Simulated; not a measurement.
MnSe (Fm-3m); field of 200 T on the spins.

```
Mn Se
1.0
     0.00000    2.72000    2.72000
     2.72000    0.00000    2.72000
     2.72000    2.72000    0.00000
Mn Se
1 1
Direct
  0.00000 0.00000 0.00000
  0.50000 0.50000 0.50000
```

The geometry is a structure as deposited in COD (the entry's cell lengths or inner coordinates differ somewhat from later room-temperature determinations), held fixed and not relaxed.

Settings: PBE, 11×11×11 k mesh, Fermi–Dirac smearing of 0.03 eV. LAPW is all-electron LAPW. Site moments are integrated in spheres about the atoms. Start moments (μB): Mn1 4.3.

Iteration by iteration:

| iteration | Harris–Foulkes energy less the last (meV) | density residual (eV) | M (μB) | ∫|m| (μB) |
| --- | --- | --- | --- | --- |
| 1 | -35.122 | 9.8e-02 | 4.6109 | 4.6110 |
| 2 | -16.769 | 2.0e-01 | 4.7767 | 4.7768 |
| 3 | -9.901 | 1.3e-01 | 4.7868 | 4.7869 |
| 4 | 7.551 | 9.1e-03 | 4.7591 | 4.7593 |
| 5 | -3.740 | 2.4e-02 | 4.7745 | 4.7747 |
| 6 | 0.160 | 3.8e-04 | 4.7600 | 4.7602 |
| 7 | 0.136 | 1.7e-04 | 4.7561 | 4.7563 |
| 8 | 0.052 | 3.1e-05 | 4.7566 | 4.7568 |
| 9 | 0.021 | 3.9e-06 | 4.7557 | 4.7559 |
| 10 | 0.013 | 2.6e-06 | 4.7555 | 4.7557 |
| 11 | -0.002 | 2.0e-06 | 4.7546 | 4.7547 |
| 12 | 0.000 | 3.3e-07 | 4.7548 | 4.7549 |
| 13 | 0.000 | 1.4e-07 | 4.7548 | 4.7549 |
| 14 | 0.000 | 1.2e-08 | 4.7548 | 4.7549 |
| 15 | 0.000 | 1.4e-09 | 4.7548 | 4.7549 |
| 16 | 0.000 | 7.5e-11 | 4.7548 | 4.7549 |
| 17 | 0.000 | 3.7e-11 | 4.7548 | 4.7549 |
| 18 | 0.000 | 9.9e-13 | 4.7548 | 4.7549 |

Site moments (μB): Mn1 4.43, Se2 0.14. Cell moment 4.75 μB.

The runs typed with the search for lower states off end where their start leads. The magnetic state is the one that this cell and start allow. It needn't be the compound's measured order, which may need a larger cell or be absent.

Time and hardware: the run behind this (2 atoms in its input) took 41 s of wall time on one thread of Arm Neoverse V2, with a peak memory of 0.5 GiB. Launch command: `dft run input.yaml --threads 1 --pin off --max-ram 3072MiB --backend cpu --events-out ev --progress --plain --runs-dir out`. The host was shared, and the program was a development build.
